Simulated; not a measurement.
# HgBr (I4/mmm)

Method: DFT r2SCAN, scalar-relativistic, plane waves, PAW.

Settings: cutoff 500 eV, Γ-centred mesh 8×8×8 on the computed 4-atom cell, Gaussian smearing of 0.02 eV; no spin polarisation.

The structure is relaxed at this level of theory with its symmetry kept. Whether it is the stable form of this composition wasn't checked.

```
CELL_PARAMETERS angstrom
-2.36898 2.36898 5.63524
2.36898 -2.36898 5.63524
2.36898 2.36898 -5.63524
ATOMIC_POSITIONS crystal
Hg 0.11460 0.11460 0.00000
Hg 0.88540 0.88540 0.00000
Br 0.34263 0.34263 0.00000
Br 0.65737 0.65737 0.00000
```

**Question.** Formation energy from the elements' standard states (Br, Hg as crystals; uncorrected)?

**Answer.** -0.518 eV/atom.

**Question.** Generalised Kohn–Sham band gap?

**Answer.** 2.47 eV, indirect from (-0.068, 0.370, 0.068) to (0.307, 0.307, -0.307).

**Question.** Löwdin character of the top 1 eV of the valence band?

**Answer.** Br 4p 81 %, Hg 6s 12 %.

**Question.** Löwdin character of the lowest 1 eV of the conduction band?

**Answer.** Hg 6s 63 %, Br 4p 27 %, unprojected 5 %.

**Question.** Electron masses at the edge by Cartesian direction of the standard setting (m_e; degenerate bands sorted by energy; no spin-orbit coupling)?

**Answer.** x: 0.99; y: 0.99; z: 0.16.

**Question.** Hole masses at the edge by Cartesian direction of the standard setting (m_e; degenerate bands sorted by energy; no spin-orbit coupling)?

**Answer.** x: 0.84; y: 0.63; z: 3.1.

**Question.** Bulk modulus?

**Answer.** 15.0 GPa.

**Question.** Its pressure derivative?

**Answer.** 8.0.

**Question.** Bader charges (e)?

**Answer.** Hg (2 in the cell) 0.45, Br (2 in the cell) -0.45.

Spin-orbit coupling is left out, which matters for the bands of heavy elements.

Cost: 8 runs of about 7.3 core-minutes in all, on Intel Xeon 6975P-C (Granite Rapids) (shared hosts).